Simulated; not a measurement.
VSe2:

```
Se V
1.0
     3.35500    0.00000    0.00000
    -1.67750    2.90552    0.00000
     0.00000    0.00000    6.13400
Se V
2 1
Direct
  0.66667 0.33333 0.75000
  0.33333 0.66667 0.25000
  0.00000 0.00000 0.00000
```

- Program: an electronic-structure code
- Task: relaxation of cell and atoms
- Functional: PBEsol
- Dispersion: D3(BJ)
- Potentials or basis: built-in PAW
- Cutoff: 420 eV (not typed: the program's choice for these potentials)
- k mesh: 9 × 9 × 5
- Occupations: fermi-dirac, width 0.05 eV
- Spin: collinear spin, ferromagnetic start
- Starting moments: [0.0, 0.0, 2.0] μB

At the start: volume 19.93 Å³/atom.

Question: Where does the relaxation end?

Answer: It ends after 7 steps and the volume is 17.40 Å³/atom (-12.7 %); space group P-3m1 (No. 164, to 0.05 Å); moment 0.00 μB per cell.

The path:
| step | energy change (eV) | largest force (eV/Å) | volume (Å³) |
| --- | --- | --- | --- |
| 1 | 0.0000 | 0.1505 | 59.79 |
| 2 | -0.1224 | 0.5239 | 52.20 |
| 3 | -0.1513 | 0.0877 | 53.09 |
| 4 | -0.1561 | 0.0112 | 52.38 |
| 5 | -0.1565 | 0.0155 | 52.24 |
| 6 | -0.1566 | 0.0001 | 52.19 |
| 7 | -0.1553 | 0.0003 | 52.19 |

Final structure:
```xyz
3
Lattice="3.2400 0.0000 0.0000 -1.6200 2.8059 0.0000 0.0000 0.0000 5.7413" Properties=species:S:1:pos:R:3 pbc="T T T"
Se    1.6200    0.9353    4.1784
Se    0.0000    1.8706    1.5628
V     0.0000    0.0000    0.0000
```

Caveat: the plane-wave basis is chosen anew once the cell has moved, so the energies of steps on either side of that aren't comparable; the volume moved by -13 % from the deposited cell, more than functionals usually miss; the PAW data sets come from PBE, with cores solved anew for the run's functional, which leaves a small shift of forces and pressure; the starting moments weren't kept.

The PBEsol+D3(BJ) cell relaxation behind this (3 atoms in its input) took 32 s of wall time on 2 threads of Intel Xeon Platinum 8488C (Sapphire Rapids), with a peak memory of 0.52 GiB. Launch command: `dft run input.yaml --threads 2 --pin off --max-ram 5632MiB --backend cpu --events-out ev --progress --plain --runs-dir out`. The host was shared, so the time is rough. The program was a development build.
